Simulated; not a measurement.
**What a strained Ta5Si3 layer does to its nuclei**

Cell: an entry of the Crystallography Open Database (COD), ions relaxed with PBE at fixed cell.

```
CELL_PARAMETERS angstrom
-3.25850 3.25850 5.93650
3.25850 -3.25850 5.93650
3.25850 3.25850 -5.93650
ATOMIC_POSITIONS crystal
Ta 0.81498 0.31498 0.82926
Ta 0.31498 0.48571 0.50000
Ta 0.48571 0.98571 0.17074
Ta 0.98571 0.81498 0.50000
Ta 0.68502 0.51429 0.50000
Ta 0.18502 0.68502 0.17074
Ta 0.01429 0.18502 0.50000
Ta 0.51429 0.01429 0.82926
Ta 0.00000 0.00000 0.00000
Ta 0.50000 0.50000 0.00000
Si 0.25000 0.25000 0.00000
Si 0.75000 0.75000 0.00000
Si 0.86988 0.36988 0.23977
Si 0.36988 0.13012 0.50000
Si 0.13012 0.63012 0.76023
Si 0.63012 0.86988 0.50000
```

Atom numbers follow the list; atoms alike are taken as one site, whose name carries the number of the first.

Method: Kohn–Sham DFT, PBE, plane waves and PAW, scalar-relativistic, 420 eV cutoff, Γ-centred 8×8×8 k-points, Fermi–Dirac smearing 0.05 eV.

The cell is stretched along z (the third Cartesian axis of the run's cell), x and y held, and the ions relax again each time.

| strain along z (%) | Ta1: V along z (10²¹ V/m²) | Ta9: V along z (10²¹ V/m²) | Si11: V along z (10²¹ V/m²) | Si13: V along z (10²¹ V/m²) |
| --- | --- | --- | --- | --- |
| -3 | -10.00 | 8.10 | 1.43 | -0.64 |
| -2 | -8.92 | 9.63 | 1.61 | -0.55 |
| -1 | -7.90 | 11.11 | 1.79 | -0.46 |
| 0 | -6.84 | 12.54 | 1.95 | -0.37 |
| +1 | -5.84 | 13.90 | 2.10 | -0.28 |
| +2 | -5.00 | 15.24 | 2.24 | -0.19 |
| +3 | ? | ? | ? | ? |

Q: Estimate the row at +3 % from the others.

A: Ta1: -4.18; Ta9: 16.51; Si11: 2.38; Si13: -0.11. Worked for Ta1: a straight line through the other 6 rows has a slope of 1.007 × 10²¹ V/m² per per cent of strain and gives -3.89 at +3 %, against -4.18 from the run; over all rows the step per per cent runs from 1.08 at the compressed end to 0.81 at the stretched end, so the response isn't a straight line. Worked for Ta9: a straight line through the other 6 rows has a slope of 1.426 × 10²¹ V/m² per per cent of strain and gives 16.75 at +3 %, against 16.51 from the run; over all rows the step per per cent runs from 1.52 at the compressed end to 1.27 at the stretched end, so the response isn't a straight line. For ¹⁸¹Ta that is 109 MHz of C_Q per per cent.

With no gap above 0.1 eV, as in a metal, the gradients converge slowly in k; expect changes of a tenth or more on a denser mesh. Without spin–orbit coupling the gradients at and beside Ta can be off by some per cent, at some sites by more. With these PAW files V_zz is typically within 2 to 3 % of all-electron values, but misses above 10 % occur on Ta.

Timing: 7 timed runs behind this (inputs of 16 atoms) needed 30 to 63 s of wall time each (median 44 s), on 4 threads of Intel Xeon Platinum 8488C (Sapphire Rapids). Launch command: `dft run input.yaml --threads 4 --pin off --max-ram 8192MiB --backend cpu --events-out ev --progress --plain --runs-dir out`. The hosts were shared with other jobs. The program was a development build.
